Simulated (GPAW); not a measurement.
Runs of GPAW 26.7.0 on AgBr. Symmetry: Fm-3m, No. 225, cubic system. Conventional cell: a = 5.740 Å, b = 5.740 Å, c = 5.740 Å, α = 90.00°, β = 90.00°, γ = 90.00°. Ag (site symmetry m-3m) has 6 Br at 2.87 Å as nearest neighbours. Br (site symmetry m-3m) is surrounded by 6 Ag at 2.87 Å. 

| task | level | potentials or basis | cell | smearing | band path | band points | optimizer | fmax | max steps | gap on the mesh (eV) | pressure (GPa) | relaxed volume (Å³/atom) |
| --- | --- | --- | --- | --- | --- | --- | --- | --- | --- | --- | --- | --- |
| band structure | PBEsol | PAW data sets generated in the run's folder for this functional, pw | as given | fermi-dirac 0.05 eV | GXWKGLUWLK,UX | 80 | - | - | - | 0.49 | -1.4 | - |
| band structure | RPBE | the program's PAW data sets (release 1.2.1) made for this functional, pw | as given | fermi-dirac 0.05 eV | GXWKGLUWLK,UX | 100 | - | - | - | (c) | 5.3 | - |
| relaxation of cell and atoms | PBEsol | PAW data sets generated in the run's folder for this functional, pw | relaxed | fermi-dirac 0.05 eV | - | - | LBFGS | 0.02 eV/Å | 60 | (b) | 0.1 | 22.91 |
| band structure | revPBE | the program's PAW data sets (release 1.2.1) made for this functional, pw | as given | fermi-dirac 0.05 eV | GXWKGLUWLK,UX | 60 | - | - | - | 0.78 | (a) | - |
| band structure | LDA | the program's PAW data sets (release 1.2.1) made for this functional, pw | as given | fermi-dirac 0.05 eV | GXWKGLUWLK,UX | 60 | - | - | - | 0.37 | -4.0 | - |
| single point | LDA | the program's PAW data sets (release 1.2.1) made for this functional, pw | as given | gaussian 0.02 eV | - | - | - | - | - | 0.37 | -4.0 | - |
| relaxation of cell and atoms | RPBE | the program's PAW data sets (release 1.2.1) made for this functional, pw | relaxed to -1 GPa | fermi-dirac 0.05 eV | - | - | BFGS | 0.05 eV/Å | 40 | 0.93 | -0.8 | - |
| relaxation of cell and atoms | LDA | the program's PAW data sets (release 1.2.1) made for this functional, pw | relaxed | fermi-dirac 0.05 eV | - | - | BFGS | 0.05 eV/Å | 40 | 0.37 | -0.1 | 21.90 |

Alike in all rows: no spin polarisation; k mesh 8 × 8 × 8; cutoff (eV) 600.

Q: Fill in the values left out.

A: (a) 4.5; (b) 0.48; (c) 0.83.

Caveats: the real-space grid changes only in steps as the cell moves (some runs); the volume moved by over 15 % at a fixed basis, so the end points are rough (some runs).

A k mesh can miss the band edges, and the runs leave out spin-orbit coupling on Ag, Br.

Runs at the PBE level aren't shown here.

Time and hardware: 8 timed runs behind this (inputs of 2 atoms) needed 19 to 88 s of wall time each (median 60 s), on one thread of Arm Neoverse V1. Of these: LDA single point, 19 s; LDA band structure, 44 s; PBEsol band structure, 57 s; PBEsol cell relaxation, 62 s; LDA cell relaxation, 75 s; RPBE cell relaxation, 88 s. This isn't a like-for-like benchmark. The hosts were shared, so the times are rough.
